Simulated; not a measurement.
input.yaml

```yaml
crystal:
  lattice:
    - [5.5325085052, 0.0, 0.0]
    - [-2.7662542526, 4.7912929122, 0.0]
    - [0.0, 0.0, 13.5518228355]
  atoms:
    - { symbol: Pt, position: [1.0, 0.5, 1.0], spin: 0.43 }
    - { symbol: Fe, position: [0.0, 0.0, 0.0], spin: 3.66 }
    - { symbol: Fe, position: [0.6666666667, 0.3333333333, 0.1666666667], spin: 3.66 }
    - { symbol: Fe, position: [0.3333333333, 0.6666666667, 0.3333333333], spin: 3.66 }
    - { symbol: Pt, position: [0.5, 0.5, 0.0], spin: 0.43 }
    - { symbol: Pt, position: [0.8333333333, 0.1666666667, 0.3333333333], spin: 0.43 }
    - { symbol: Pt, position: [0.1666666667, 0.8333333333, 0.1666666667], spin: 0.43 }
    - { symbol: Pt, position: [0.5, 0.0, 0.0], spin: 0.43 }
    - { symbol: Pt, position: [0.1666666667, 0.3333333333, 0.1666666667], spin: 0.43 }
    - { symbol: Pt, position: [0.8333333333, 0.6666666667, 0.3333333333], spin: 0.43 }
    - { symbol: Pt, position: [0.6666666667, 0.8333333333, 0.1666666667], spin: 0.43 }
    - { symbol: Pt, position: [0.3333333333, 0.1666666667, 0.3333333333], spin: 0.43 }
    - { symbol: Fe, position: [0.6666666667, 0.3333333333, 0.8333333333], spin: 3.66 }
    - { symbol: Fe, position: [0.3333333333, 0.6666666667, 0.6666666667], spin: 3.66 }
    - { symbol: Pt, position: [0.8333333333, 0.1666666667, 0.6666666667], spin: 0.43 }
    - { symbol: Pt, position: [0.1666666667, 0.8333333333, 0.8333333333], spin: 0.43 }
    - { symbol: Pt, position: [0.1666666667, 0.3333333333, 0.8333333333], spin: 0.43 }
    - { symbol: Pt, position: [0.8333333333, 0.6666666667, 0.6666666667], spin: 0.43 }
    - { symbol: Pt, position: [1.0, 0.5, 0.5], spin: 0.43 }
    - { symbol: Pt, position: [0.6666666667, 0.8333333333, 0.8333333333], spin: 0.43 }
    - { symbol: Pt, position: [0.3333333333, 0.1666666667, 0.6666666667], spin: 0.43 }
    - { symbol: Fe, position: [1.0, 0.0, 0.5], spin: 3.66 }
    - { symbol: Pt, position: [0.5, 0.5, 0.5], spin: 0.43 }
    - { symbol: Pt, position: [0.5, 0.0, 0.5], spin: 0.43 }
basis:
  ecutwfc: 420
kpoints:
  mp_grid: { grid: [6, 6, 3] }
hamiltonian:
  xc: pbe
scf:
  occupations: { method: gaussian, width: 0.1 }
  lower_state_search: "off"
output:
  forces: true
  stress: true
  eigenvalues: true
  populations: true
magnetization:
  spin_polarized: true
relax:
  adjacent_minimum: "off"
  f_tol: 0.02
  max_steps: 60
  cell: { fix: [a, b, alpha, beta, gamma], stress_tol: 0.1 }
```

Run as
```bash
dft run input.yaml --threads 4 --pin off --max-ram 11264MiB --backend cpu --events-out ev --progress --plain --runs-dir out
```

Computed with DFT PBE, scalar-relativistic, plane waves, PAW.

From the run's log, abridged:

```
Pseudopotentials: kind: paw
Pseudopotential: Pt, paw, valence charge 18, recommended cutoff 420 eV (normal)
Pseudopotential: Fe, paw, valence charge 16, recommended cutoff 420 eV (normal)
Functional definition: PBE
Crystal: 24 atoms, lattice volume = 359.230 Å³
Basis set: ecut = 420 eV, 6945 PW (Γ), exchange–correlation on 80×80×192 points (8 copies of the dense FFT grid, shifted against one another)
Bands: 270, of which v1, the nominal top of the filled ones, is band 210 counted from 1 (209 counted from 0)
Symmetry: 24 space group operations
Space group: P63/mmc (ITA 194), of the structure as read, at distance tolerance 7.1e-5 Å
Magnetic group: BNS 194.263 (UNI 1493), of the structure as read, at distance tolerance 7.1e-5 Å
k-points: 14 of 108
Initial density: superposition of atomic densities (chi_scale 0.1, normalization cell)
Starting moments: Σ|m| = 29.7 μB on 24 of 24 sites
Initial wavefunctions: pseudopotential atomic-orbital guess
Functional: x = pbe(κ = 0.804, μ = 0.21951497), c = pbe(β = 0.06672455)
SCF iter   1: F=—  HF=-252323.844285 eV  |F-HF|=—  |Δ(HF+E_count)|=         —  Δρ=2.16e-1 (↑7.82e-2 ↓2.16e-1) dr2=3.40e2  dr2_m=3.29e1  M=14.459 μB ∫|m|=14.886 μB  β_m=0.30  ethr=3.10e-3  ⟨swp⟩=5.0  Hψ=22929  notcnv=0  defer=419
spin=Collinear: Kerker preconditioning applied to the charge; magnetization (m = ρ↑ − ρ↓) channel mixes plain (no charge-response kernel on spin).
SCF iter   2: F=—  HF=-252320.967596 eV  |F-HF|=—  |Δ(HF+E_count)|=    2.88e0  Δρ=1.42e-1 (↑1.13e-1 ↓1.42e-1) dr2=2.12e2  dr2_m=1.83e0  M=24.012 μB ∫|m|=24.283 μB  β_m=0.30  ethr=3.10e-3  ⟨swp⟩=3.4  Hψ=15167  notcnv=0  defer=1163
SCF iter   3: F=—  HF=-252302.942474 eV  |F-HF|=—  |Δ(HF+E_count)|=    1.80e1  Δρ=4.66e-2 (↑1.83e-2 ↓4.66e-2) dr2=9.10e0  dr2_m=1.30e0  M=25.749 μB ∫|m|=26.148 μB  β_m=1.00  ethr=3.10e-3  ⟨swp⟩=2.9  Hψ=14981  notcnv=0  defer=1109
SCF iter   4: F=—  HF=-252302.706140 eV  |F-HF|=—  |Δ(HF+E_count)|=   2.36e-1  Δρ=8.51e-2 (↑2.41e-2 ↓8.51e-2) dr2=4.52e1  dr2_m=3.72e0  M=20.669 μB ∫|m|=21.808 μB  β_m=0.30  ethr=2.17e-3  ⟨swp⟩=2.5  Hψ=14273  notcnv=0  defer=1118
SCF iter   5: F=—  HF=-252302.192642 eV  |F-HF|=—  |Δ(HF+E_count)|=   5.13e-1  Δρ=6.12e-2 (↑1.10e-2 ↓6.12e-2) dr2=1.84e1  dr2_m=2.94e0  M=27.026 μB ∫|m|=27.964 μB  β_m=0.30  ethr=2.17e-3  ⟨swp⟩=2.7  Hψ=12157  notcnv=0  defer=1116
SCF iter   6: F=—  HF=-252301.468074 eV  |F-HF|=—  |Δ(HF+E_count)|=   7.25e-1  Δρ=1.84e-2 (↑4.80e-3 ↓1.84e-2) dr2=9.01e-1  dr2_m=4.07e-1  M=26.326 μB ∫|m|=27.284 μB  β_m=1.00  ethr=2.17e-3  ⟨swp⟩=2.1  Hψ=8903  notcnv=0  defer=1111
SCF iter   7: F=—  HF=-252301.362268 eV  |F-HF|=—  |Δ(HF+E_count)|=   1.06e-1  Δρ=5.91e-3 (↑3.79e-3 ↓5.91e-3) dr2=3.74e-1  dr2_m=1.61e-2  M=26.446 μB ∫|m|=27.525 μB  β_m=0.30  ethr=2.14e-4  ⟨swp⟩=2.0  Hψ=7295  notcnv=0  defer=1112
SCF iter   8: F=—  HF=-252301.575598 eV  |F-HF|=—  |Δ(HF+E_count)|=   2.13e-1  Δρ=1.39e-2 (↑5.43e-3 ↓1.39e-2) dr2=1.73e0  dr2_m=7.25e-2  M=26.876 μB ∫|m|=27.975 μB  β_m=1.00  ethr=8.90e-5  ⟨swp⟩=1.6  Hψ=7067  notcnv=0  defer=1112
SCF iter   9: F=—  HF=-252301.537759 eV  |F-HF|=—  |Δ(HF+E_count)|=   3.78e-2  Δρ=7.50e-3 (↑7.50e-3 ↓5.48e-3) dr2=8.01e-1  dr2_m=3.79e-3  M=26.803 μB ∫|m|=27.944 μB  β_m=0.30  ethr=8.90e-5  ⟨swp⟩=1.2  Hψ=6585  notcnv=0  defer=1111
SCF iter  10: F=—  HF=-252301.564095 eV  |F-HF|=—  |Δ(HF+E_count)|=   2.63e-2  Δρ=7.68e-3 (↑4.35e-3 ↓7.68e-3) dr2=6.04e-2  dr2_m=1.18e-1  M=26.277 μB ∫|m|=27.442 μB  β_m=0.30  ethr=8.90e-5  ⟨swp⟩=1.8  Hψ=8128  notcnv=0  defer=1111
SCF iter  11: F=—  HF=-252301.599949 eV  |F-HF|=—  |Δ(HF+E_count)|=   3.59e-2  Δρ=3.79e-3 (↑2.87e-3 ↓3.79e-3) dr2=4.38e-3  dr2_m=3.63e-2  M=26.387 μB ∫|m|=27.557 μB  β_m=0.30  ethr=1.44e-5  ⟨swp⟩=1.1  Hψ=7497  notcnv=0  defer=1111
SCF iter  12: F=—  HF=-252301.618728 eV  |F-HF|=—  |Δ(HF+E_count)|=   1.88e-2  Δρ=2.38e-3 (↑2.38e-3 ↓6.03e-4) dr2=1.83e-2  dr2_m=6.46e-3  M=26.505 μB ∫|m|=27.680 μB  β_m=0.30  ethr=1.04e-6  ⟨swp⟩=2.1  Hψ=11858  notcnv=0  defer=1111
SCF iter  13: F=—  HF=-252301.626526 eV  |F-HF|=—  |Δ(HF+E_count)|=   7.80e-3  Δρ=1.66e-3 (↑1.66e-3 ↓1.15e-3) dr2=1.41e-3  dr2_m=6.44e-3  M=26.475 μB ∫|m|=27.657 μB  β_m=0.30  ethr=1.04e-6  ⟨swp⟩=2.0  Hψ=8955  notcnv=0  defer=1111
Mixer restart at iter 13: flushing history
spin-set hold released at iteration 13 (site moments contracting): the magnetisation degrees of freedom join the quasi-Newton model from the next iteration; the mixer history was flushed
SCF iter  14: F=—  HF=-252301.631158 eV  |F-HF|=—  |Δ(HF+E_count)|=   4.63e-3  Δρ=1.85e-3 (↑1.03e-3 ↓1.85e-3) dr2=3.06e-3  dr2_m=6.75e-3  M=26.441 μB ∫|m|=27.630 μB  β_m=0.64  ethr=3.35e-7  ⟨swp⟩=2.0  Hψ=11540  notcnv=0  defer=1111
SCF iter  15: F=—  HF=-252301.635926 eV  |F-HF|=—  |Δ(HF+E_count)|=   4.77e-3  Δρ=1.38e-3 (↑8.83e-4 ↓1.38e-3) dr2=1.90e-2  dr2_m=6.41e-4  M=26.548 μB ∫|m|=27.744 μB  β_m=0.56  ethr=3.35e-7  ⟨swp⟩=2.0  Hψ=11138  notcnv=0  defer=1111
SCF iter  16: F=—  HF=-252301.636321 eV  |F-HF|=—  |Δ(HF+E_count)|=   3.95e-4  Δρ=9.67e-4 (↑2.12e-4 ↓9.67e-4) dr2=5.85e-3  dr2_m=5.76e-4  M=26.503 μB ∫|m|=27.710 μB  β_m=0.39  ethr=3.35e-7  ⟨swp⟩=2.0  Hψ=11825  notcnv=0  defer=1111
SCF iter  17: F=—  HF=-252301.636081 eV  |F-HF|=—  |Δ(HF+E_count)|=   2.40e-4  Δρ=2.08e-4 (↑1.20e-4 ↓2.08e-4) dr2=1.63e-4  dr2_m=6.50e-5  M=26.500 μB ∫|m|=27.707 μB  β_m=0.65  ethr=3.35e-7  ⟨swp⟩=2.0  Hψ=7745  notcnv=0  defer=1111
SCF iter  18: F=—  HF=-252301.636171 eV  |F-HF|=—  |Δ(HF+E_count)|=   9.07e-5  Δρ=1.36e-4 (↑5.02e-5 ↓1.36e-4) dr2=9.68e-5  dr2_m=1.36e-5  M=26.525 μB ∫|m|=27.737 μB  β_m=0.83  ethr=3.88e-8  ⟨swp⟩=2.0  Hψ=9366  notcnv=0  defer=1111
SCF iter  19: F=—  HF=-252301.636897 eV  |F-HF|=—  |Δ(HF+E_count)|=   7.26e-4  Δρ=8.57e-5 (↑2.64e-5 ↓8.57e-5) dr2=4.30e-5  dr2_m=4.72e-6  M=26.527 μB ∫|m|=27.740 μB  β_m=0.91  ethr=2.30e-8  ⟨swp⟩=1.0  Hψ=6823  notcnv=0  defer=1111
SCF iter  20: F=—  HF=-252301.636896 eV  |F-HF|=—  |Δ(HF+E_count)|=   1.48e-6  Δρ=2.57e-5 (↑8.29e-6 ↓2.57e-5) dr2=4.27e-6  dr2_m=3.94e-7  M=26.526 μB ∫|m|=27.740 μB  β_m=0.76  ethr=1.02e-8  ⟨swp⟩=1.1  Hψ=6460  notcnv=0  defer=1111
SCF iter  21: F=—  HF=-252301.636895 eV  |F-HF|=—  |Δ(HF+E_count)|=   2.14e-7  Δρ=5.37e-6 (↑8.05e-7 ↓5.37e-6) dr2=1.62e-7  dr2_m=1.93e-8  M=26.525 μB ∫|m|=27.739 μB  β_m=0.88  ethr=1.02e-9  ⟨swp⟩=1.5  Hψ=6600  notcnv=0  defer=1111
SCF iter  22: F=-252301.636895 eV  HF=-252301.636895 eV  |F-HF|=4.99e-8  |Δ(HF+E_count)|=  5.82e-11  Δρ=2.77e-6 (↑7.10e-7 ↓2.77e-6) dr2=5.06e-8  dr2_m=3.71e-9  M=26.525 μB ∫|m|=27.740 μB  ethr=2.38e-11  ⟨swp⟩=8.5  Hψ=28438  notcnv=0
SCF 1 converged in 22 iterations: F = -252301.636895 eV  dr2 = 5.06e-8
   ...
SCF 3 converged in 8 iterations: F = -252301.678355 eV  dr2 = 3.74e-7
relax step   3: F+E_penalty+E_count = -252301.67835472 eV  Δ(F+E_penalty+E_count) = -2.407e-2 eV  max|allowed force component| = 1.718e-2 eV/Å  Δτ_max = 0.0115 Å  P = +0.010 GPa  Ω = 359.328 Å³  energy of the carried Pulay correction = -4.791e-5 eV  fix = [a, b, alpha, beta, gamma]  reactions: a +0.042, b +0.042 GPa (8 SCF iters, dr2 threshold 2.40e-6 eV, accepted)
Initial wavefunctions: pseudopotential atomic-orbital guess (no wavefunctions were taken with the density)
SCF iter   1: F=—  HF=-252301.677431 eV  |F-HF|=—  |Δ(HF+E_count)|=         —  Δρ=3.67e-5 (↑3.67e-5 ↓1.36e-5) dr2=5.44e-7  dr2_m=5.23e-7  M=26.517 μB ∫|m|=27.735 μB  β_m=0.30  ethr=1.58e-8  ⟨swp⟩=4.0  Hψ=46406  notcnv=0
spin=Collinear: Kerker preconditioning applied to the charge; magnetization (m = ρ↑ − ρ↓) channel mixes plain (no charge-response kernel on spin).
SCF iter   2: F=—  HF=-252301.678367 eV  |F-HF|=—  |Δ(HF+E_count)|=   9.36e-4  Δρ=2.58e-5 (↑2.58e-5 ↓1.04e-5) dr2=2.71e-7  dr2_m=2.82e-7  M=26.517 μB ∫|m|=27.734 μB  β_m=0.51  ethr=1.29e-10  ⟨swp⟩=2.0  Hψ=10029  notcnv=0
SCF iter   3: F=—  HF=-252301.678382 eV  |F-HF|=—  |Δ(HF+E_count)|=   1.51e-5  Δρ=1.35e-5 (↑1.35e-5 ↓1.24e-5) dr2=1.13e-6  dr2_m=1.15e-7  M=26.517 μB ∫|m|=27.735 μB  β_m=0.52  ethr=6.46e-11  ⟨swp⟩=1.9  Hψ=8676  notcnv=0  recentre
SCF iter   4: F=—  HF=-252301.678387 eV  |F-HF|=—  |Δ(HF+E_count)|=   5.04e-6  Δρ=6.30e-6 (↑1.10e-6 ↓6.30e-6) dr2=2.16e-7  dr2_m=2.77e-8  M=26.517 μB ∫|m|=27.735 μB  β_m=0.41  ethr=6.46e-11  ⟨swp⟩=1.9  Hψ=8579  notcnv=0
SCF iter   5: F=—  HF=-252301.678387 eV  |F-HF|=—  |Δ(HF+E_count)|=   2.10e-9  Δρ=4.18e-6 (↑1.34e-6 ↓4.18e-6) dr2=1.36e-7  dr2_m=8.51e-9  M=26.517 μB ∫|m|=27.734 μB  β_m=0.31  ethr=5.14e-11  ⟨swp⟩=1.4  Hψ=7632  notcnv=0
SCF iter   6: F=—  HF=-252301.678387 eV  |F-HF|=—  |Δ(HF+E_count)|=   9.26e-9  Δρ=1.05e-6 (↑7.57e-7 ↓1.05e-6) dr2=1.75e-8  dr2_m=6.05e-10  M=26.517 μB ∫|m|=27.734 μB  β_m=0.57  ethr=3.24e-11  ⟨swp⟩=1.0  Hψ=7560  notcnv=0
SCF iter   7: F=—  HF=-252301.678388 eV  |F-HF|=—  |Δ(HF+E_count)|=   1.20e-6  Δρ=1.04e-6 (↑3.38e-7 ↓1.04e-6) dr2=7.69e-9  dr2_m=6.85e-10  M=26.517 μB ∫|m|=27.734 μB  β_m=0.72  ethr=4.18e-12  ⟨swp⟩=1.6  Hψ=8367  notcnv=0
SCF iter   8: F=-252301.678388 eV  HF=-252301.678388 eV  |F-HF|=4.07e-10  |Δ(HF+E_count)|=  1.75e-10  Δρ=2.86e-7 (↑7.95e-8 ↓2.86e-7) dr2=5.76e-10  dr2_m=4.48e-11  M=26.517 μB ∫|m|=27.734 μB  ethr=1.00e-12  ⟨swp⟩=2.1  Hψ=20826  notcnv=0
SCF 4 converged in 8 iterations: F = -252301.678388 eV  dr2 = 5.76e-10
SCF converged after 8 iterations
Magnetization: 26.5169 μB (223.2584 up, 196.7416 down)
Absolute magnetization: 27.7383 μB (∫|ρ↑−ρ↓|, with the PAW one-centre terms)
Spin contamination: 0.6903 ħ² per cell (⟨S²⟩ above its minimum at these occupations)
Per-site moments (μB) at R_I (Å): [(0.40373566, 1.12437498), (3.32962858, 1.14109014), (3.28703862, 1.12437498), (3.28703862, 1.12437498), (0.40373566, 1.12437498), (0.39011890, 1.13544474), (0.39011890, 1.13544474), (0.40373566, 1.12437498), (0.39011890, 1.13544474), (0.39011890, 1.13544474), (0.39011890, 1.13544474), (0.39011890, 1.13544474), (3.28703862, 1.12437498), (3.28703862, 1.12437498), (0.39011890, 1.13544474), (0.39011890, 1.13544474), (0.39011890, 1.13544474), (0.39011890, 1.13544474), (0.40373566, 1.12437498), (0.39011890, 1.13544474), (0.39011890, 1.13544474), (3.32962858, 1.14109014), (0.40373566, 1.12437498), (0.40373566, 1.12437498)]
Free energy (F): -252301.678388 eV
Harris-Foulkes:  -252301.678388 eV  (|F-HF|=4.07e-10)
Internal energy: -252301.569401 eV  (E = F + TS)
E sigma→0 (E₀):  -252301.623895 eV
Entropy (-TS):   -0.108987 eV (-4.541 meV/atom)
Fermi energy:    21.245718 eV
--- Per-component energies (eV) ---
  E_band       = -4120.324453
  E_kinetic    = 13531.992918
  E_local      = -40550.096421  (includes V_loc(G=0)·N_el)
  E_nonlocal   = 4935.372979
  E_hartree    = 15657.591423
  E_xc         = -5410.464195
  E_vxc        = -6349.741961  (∫ρ·V_xc dr)
  E_paw        = -178381.455170  (= ΣΔE_a)
  E_vpaw       = -7003.044292  (= ΣTr[D̂ρ^β])
  E_aug_tail   = 0.009100  (compensation charges beyond the density's cutoff)
  E_ewald      = -62084.520034
  E_smearing   = -0.108987  (= −TS)
--- Forces (eV/Å), atoms counted from 1 ---
  atom   1  Pt     0.01203867     0.00695053     0.00000000
  atom   2  Fe     0.00000000     0.00000000     0.00000000
  atom   3  Fe     0.00000000     0.00000000     0.01029735
  atom   4  Fe     0.00000000     0.00000000    -0.01029735
  atom   5  Pt    -0.01203867     0.00695053     0.00000000
  atom   6  Pt     0.00194774    -0.00112453    -0.01722668
  atom   7  Pt    -0.00194774     0.00112453     0.01722668
  atom   8  Pt     0.00000000    -0.01390106     0.00000000
  atom   9  Pt     0.00000000    -0.00224906     0.01722668
  atom  10  Pt     0.00000000     0.00224906    -0.01722668
  atom  11  Pt     0.00194774     0.00112453     0.01722668
  atom  12  Pt    -0.00194774    -0.00112453    -0.01722668
  atom  13  Fe     0.00000000     0.00000000    -0.01029735
  atom  14  Fe     0.00000000     0.00000000     0.01029735
  atom  15  Pt     0.00194774    -0.00112453     0.01722668
  atom  16  Pt    -0.00194774     0.00112453    -0.01722668
  atom  17  Pt     0.00000000    -0.00224906    -0.01722668
  atom  18  Pt     0.00000000     0.00224906     0.01722668
  atom  19  Pt    -0.01203867    -0.00695053     0.00000000
  atom  20  Pt     0.00194774     0.00112453    -0.01722668
  atom  21  Pt    -0.00194774    -0.00112453     0.01722668
  atom  22  Fe     0.00000000     0.00000000     0.00000000
  atom  23  Pt     0.01203867    -0.00695053     0.00000000
  atom  24  Pt     0.00000000     0.01390106     0.00000000
--- Stress (GPa, compression-positive) ---
        0.042071       0.000000       0.000000
        0.000000       0.042071       0.000000
        0.000000       0.000000      -0.054719
  P = ⅓ Tr σ = 0.0098 GPa (0.098 kbar)
--- Band table (eV; the first three rows and the last of 28) ---
  k-point 0 ↑: bands = ["-77.4079", "-77.4077", "-77.3897", "-77.3897", "-77.3897", "-77.3897", "-77.3580", "-77.3568", "-77.3456", "-77.3446", "-77.3376", "-77.3376", "-77.3373", "-77.3373", "-77.3315", "-77.3315", "-77.3313", "-77.3313", "-68.4721", "-68.4721", "-68.4158", "-68.4158", "-68.4158", "-68.4158", "-34.5247", "-34.5247", "-34.4870", "-34.4870", "-34.4870", "-34.4870", "-34.4597", "-34.4597", "-34.4593", "-34.4593", "-34.4589", "-34.4589", "-34.4586", "-34.4586", "-34.4117", "-34.4113", "-34.4108", "-34.4105", "-31.8894", "-31.8748", "-31.8667", "-31.8108", "-31.7945", "-31.7735", "-31.7642", "-31.7642", "-31.7597", "-31.7597", "-31.7491", "-31.7491", "-31.7271", "-31.7149", "-31 ...
  k-point 1 ↑: bands = ["-77.4079", "-77.4077", "-77.3897", "-77.3897", "-77.3897", "-77.3897", "-77.3577", "-77.3571", "-77.3453", "-77.3449", "-77.3376", "-77.3376", "-77.3374", "-77.3374", "-77.3314", "-77.3314", "-77.3313", "-77.3313", "-68.4721", "-68.4721", "-68.4158", "-68.4158", "-68.4158", "-68.4158", "-34.5247", "-34.5247", "-34.4870", "-34.4870", "-34.4870", "-34.4870", "-34.4596", "-34.4596", "-34.4595", "-34.4595", "-34.4588", "-34.4588", "-34.4586", "-34.4586", "-34.4116", "-34.4114", "-34.4107", "-34.4105", "-31.8878", "-31.8825", "-31.8520", "-31.8285", "-31.7840", "-31.7760", "-31.7655", "-31.7655", "-31.7646", "-31.7646", "-31.7359", "-31.7359", "-31.7246", "-31.7180", "-31 ...
  k-point 2 ↑: bands = ["-77.4068", "-77.4066", "-77.3908", "-77.3907", "-77.3897", "-77.3897", "-77.3568", "-77.3557", "-77.3448", "-77.3439", "-77.3387", "-77.3384", "-77.3376", "-77.3373", "-77.3323", "-77.3320", "-77.3315", "-77.3312", "-68.4721", "-68.4721", "-68.4158", "-68.4158", "-68.4158", "-68.4158", "-34.5247", "-34.5246", "-34.4868", "-34.4868", "-34.4865", "-34.4864", "-34.4595", "-34.4591", "-34.4591", "-34.4587", "-34.4587", "-34.4584", "-34.4584", "-34.4581", "-34.4116", "-34.4112", "-34.4108", "-34.4105", "-31.8726", "-31.8609", "-31.8501", "-31.7968", "-31.7828", "-31.7662", "-31.7605", "-31.7556", "-31.7550", "-31.7514", "-31.7445", "-31.7367", "-31.7192", "-31.7157", "-31 ...
  k-point 13 ↓: bands = ["-77.1560", "-77.1560", "-77.1551", "-77.1551", "-77.1465", "-77.1465", "-77.1151", "-77.1149", "-77.1097", "-77.1097", "-77.1085", "-77.1085", "-77.1028", "-77.1026", "-77.0991", "-77.0991", "-77.0989", "-77.0989", "-64.6771", "-64.6771", "-64.6606", "-64.6606", "-64.6606", "-64.6606", "-31.4864", "-31.4864", "-31.4863", "-31.4850", "-31.4642", "-31.4642", "-31.4521", "-31.4521", "-31.4369", "-31.4369", "-31.4120", "-31.4093", "-31.3854", "-31.3854", "-31.3853", "-31.3737", "-31.3736", "-31.3736", "-31.3650", "-31.3650", "-31.3548", "-31.3548", "-31.3533", "-31.3506", "-31.3416", "-31.3286", "-31.3286", "-31.3200", "-31.3182", "-31.3182", "-31.2796", "-31.2793", "-3 ...
--- Relaxed structure (3 steps of the walk, 3 accepted, 1 SCFs on fresh bases) ---
  F+E_penalty+E_count = -252301.67838811 eV   max|allowed force component| = 1.723e-2 eV/Å   (the final SCF, on the basis selected at the relaxed cell)
  cell:  # Å, volume = 359.3276 Å³
    - [5.53250850, 0.0, 0.0]
    - [-2.76625425, 4.79129291, 0.0]
    - [0.0, 0.0, 13.55550742]
  atoms:
    - { symbol: Pt, position: [0.99755152, 0.49877576, 1.0] }
    - { symbol: Fe, position: [0.0, 0.0, 0.0] }
    - { symbol: Fe, position: [0.66666666, 0.33333333, 0.16357103] }
    - { symbol: Fe, position: [0.33333333, 0.66666666, 0.33642896] }
    - { symbol: Pt, position: [0.50122423, 0.49877576, 0.0] }
    - { symbol: Pt, position: [0.83356032, 0.16643967, 0.33274987] }
    - { symbol: Pt, position: [0.16643967, 0.83356032, 0.16725012] }
    - { symbol: Pt, position: [0.50122423, 0.00244847, 0.0] }
    - { symbol: Pt, position: [0.16643967, 0.33287935, 0.16725012] }
    - { symbol: Pt, position: [0.83356032, 0.66712064, 0.33274987] }
    - { symbol: Pt, position: [0.66712064, 0.83356032, 0.16725012] }
    - { symbol: Pt, position: [0.33287935, 0.16643967, 0.33274987] }
    - { symbol: Fe, position: [0.66666666, 0.33333333, 0.83642896] }
    - { symbol: Fe, position: [0.33333333, 0.66666666, 0.66357103] }
    - { symbol: Pt, position: [0.83356032, 0.16643967, 0.66725012] }
    - { symbol: Pt, position: [0.16643967, 0.83356032, 0.83274987] }
    - { symbol: Pt, position: [0.16643967, 0.33287935, 0.83274987] }
    - { symbol: Pt, position: [0.83356032, 0.66712064, 0.66725012] }
    - { symbol: Pt, position: [1.00244847, 0.50122423, 0.5] }
    - { symbol: Pt, position: [0.66712064, 0.83356032, 0.83274987] }
    - { symbol: Pt, position: [0.33287935, 0.16643967, 0.66725012] }
    - { symbol: Fe, position: [1.0, 0.0, 0.5] }
    - { symbol: Pt, position: [0.49877576, 0.50122423, 0.5] }
    - { symbol: Pt, position: [0.49877576, -0.00244847, 0.5] }
--- Löwdin populations: 24 sites ---
  site symbol q [e]    m [muB]
     0     Pt     17.9641     0.4304
     1     Fe     15.3991     3.2847
     2     Fe     15.4142     3.2600
     3     Fe     15.4142     3.2600
     4     Pt     17.9641     0.4304
     5     Pt     17.9727     0.4077
     6     Pt     17.9727     0.4077
     7     Pt     17.9641     0.4304
     8     Pt     17.9727     0.4077
     9     Pt     17.9727     0.4077
    10     Pt     17.9727     0.4077
    11     Pt     17.9727     0.4077
    12     Fe     15.4142     3.2600
    13     Fe     15.4142     3.2600
    14     Pt     17.9727     0.4077
    15     Pt     17.9727     0.4077
    16     Pt     17.9727     0.4077
    17     Pt     17.9727     0.4077
    18     Pt     17.9641     0.4304
    19     Pt     17.9727     0.4077
    20     Pt     17.9727     0.4077
    21     Fe     15.3991     3.2847
    22     Pt     17.9641     0.4304
    23     Pt     17.9641     0.4304
  spilling = 0.009735 (of n_electrons = 420.000000)
```

The relaxation met its thresholds.

It took 4 min on 4 threads of Arm Neoverse V2 (shared host), peak memory 3 GiB.

Spin-orbit coupling is left out, which matters for the bands of heavy elements. Only parallel moments were tried here.